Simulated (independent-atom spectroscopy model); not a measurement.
TaInS₂: microprobe k-ratios

Material: TaInS₂, density 7.108 g/cm³ (from a DFT-relaxed cell). k-ratios are calculated against notional pure-element standards by Monte Carlo with 8000 tracks; absorption is included, secondary fluorescence is not, and H to Be give no line.

Beam 10 keV at normal incidence, take-off angle 52.5°.

```
 line  mass share (%)  k-ratio  k / mass fraction  escaping fraction  mean depth (nm)
Ta Mα            50.3    0.435               0.87               0.85              130
In Lα            31.9    0.296               0.93               0.90              110
 S Kα            17.8    0.195               1.09               0.82              120
```

Run: 0.38 s of CPU time on 1 thread of Intel(R) Xeon(R) Processor @ 2.60GHz (shared host), peak memory 0.87 GiB. The time includes the standards where they had not yet been cached.
